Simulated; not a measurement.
## BiBr: competing structures

Level of theory: DFT PBE, scalar-relativistic, plane waves, PAW. All cells share a 420 eV cutoff and Γ-centred k meshes spaced at most 0.3 Å⁻¹ (0.19 for metals, 2π included).

All energies are static (0 K, no zero-point motion). Only the structures computed here compete, so a lower one can exist. No dispersion correction is applied, so the spacing between layers, chains or molecules is poorly fixed, and with it the volume and density (BiBr C2/m). Spin–orbit coupling is left out. No run is spin-polarised.

```tsv
#	started from	space group	atoms	V (Å³/atom)	ΔE (meV/atom)	gap on mesh (eV)
1	database cell	C2/m (No. 12)	16	41.1	0	0.87
2	GeS type, changed	Pnma (No. 62)	8	39.5	107	0.06
```

The lowest structure: Space group C2/m (No. 12), monoclinic, a = 15.023 Å, b = 4.271 Å, c = 21.806 Å, β = 110.1°. Around Bi on Wyckoff site i (2 atoms of the primitive cell) lie 4 Br at 2.94–2.95 Å and 1 Bi at 3.08 Å; Bi on Wyckoff site i (2 atoms of the primitive cell) has 3 Bi at 3.03–3.08 Å; Bi on Wyckoff site i (2 atoms of the primitive cell) is coordinated by 3 Bi at 3.03–3.08 Å; around Bi on Wyckoff site i (2 atoms of the primitive cell) lie 4 Br at 2.94–2.95 Å and 1 Bi at 3.08 Å; around Br on Wyckoff site i (2 atoms of the primitive cell) lie 2 Bi at 2.94 Å. Its energy against the elements is -0.486 eV/atom. Energies over the elements count from the lowest elemental structures computed at the same level, with no empirical corrections.

```xyz
16
Lattice="7.5116 -2.1357 0.0000 7.5116 2.1357 0.0000 -7.4925 0.0000 20.4780" Properties=species:S:1:pos:R:3 pbc="T T T"
Bi   -1.5780    0.0000    7.3043
Bi    9.1086    0.0000   13.1738
Bi   -4.8061    0.0000   20.3533
Bi   12.3367    0.0000    0.1247
Bi   -1.0623    0.0000   10.3428
Bi    8.5929    0.0000   10.1352
Bi    2.1005    0.0000    2.8980
Bi    5.4302    0.0000   17.5800
Br   -0.1642    0.0000   18.2347
Br    7.6948    0.0000    2.2434
Br   -0.2925    0.0000   13.9324
Br    7.8232    0.0000    6.5457
Br    3.9921    0.0000    7.8718
Br    3.5386    0.0000   12.6062
Br   -3.9493    0.0000   16.7736
Br   11.4799    0.0000    3.7044
```

The second: Space group Pnma (No. 62), orthorhombic, a = 11.451 Å, b = 4.432 Å, c = 6.228 Å. Around Bi lie 1 Br at 2.73 Å and 2 Bi at 3.11 Å (next Br at 3.44 Å); around Br lie 1 Bi at 2.73 Å.

Cost: 7 of the runs behind this (inputs of 2 to 16 atoms) took 11 s to 7.4 min of wall time each (median 36 s), on 1 to 4 threads of various Arm Neoverse and Intel Xeon processors (where recorded). Launch command of the longest: `dft run input.yaml --threads 1 --pin off --max-ram 2560MiB --backend cpu --events-out ev --progress --plain --runs-dir out`. Some hosts were shared, so the times are rough. The program was a development build.
